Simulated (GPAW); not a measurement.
The system is Sn.

```
CELL_PARAMETERS angstrom
-1.89465 1.89465 1.89465
1.89465 -1.89465 1.89465
1.89465 1.89465 -1.89465
ATOMIC_POSITIONS crystal
Sn 0.00000 0.00000 0.00000
```

This isn't the form of Sn at room conditions, which is tetragonal (white tin).

* Program: GPAW 26.7.0
* Task: relaxation of cell and atoms
* Functional: BLYP
* Potentials or basis: PAW data sets generated in the run's folder for this functional
* Cutoff: 600 eV
* Basis: pw
* k mesh: 10 × 10 × 10
* Occupations: fermi-dirac, width 0.05 eV
* Spin: no spin polarisation

At the start: pressure 5.2 GPa; volume 27.20 Å³/atom.

Question: How do energy, volume and symmetry change on relaxing?

Answer: Over 4 steps the energy falls by 50.7 meV/atom and the volume is 30.64 Å³/atom (+12.6 %); space group Im-3m (No. 229, to 0.05 Å).

Step by step:
| step | energy change (eV) | largest force (eV/Å) | pressure (GPa) | volume (Å³) |
| --- | --- | --- | --- | --- |
| 1 | 0.0000 | 0.0000 | 5.17 | 27.20 |
| 2 | -0.0272 | 0.0000 | 3.29 | 28.25 |
| 3 | -0.0504 | 0.0000 | 0.30 | 30.39 |
| 4 | -0.0507 | 0.0000 | 0.02 | 30.64 |

Final structure:
```
Sn
1.0
    -1.97115    1.97115    1.97115
     1.97115   -1.97115    1.97115
     1.97115    1.97115   -1.97115
Sn
1
Direct
  0.00000 0.00000 0.00000
```

Caveat: the real-space grid changes only in steps as the cell moves.

Time and hardware: the BLYP cell relaxation behind this needed 30 s of wall time on one thread of Arm Neoverse V2. The host was shared with other jobs, which can slow a run.
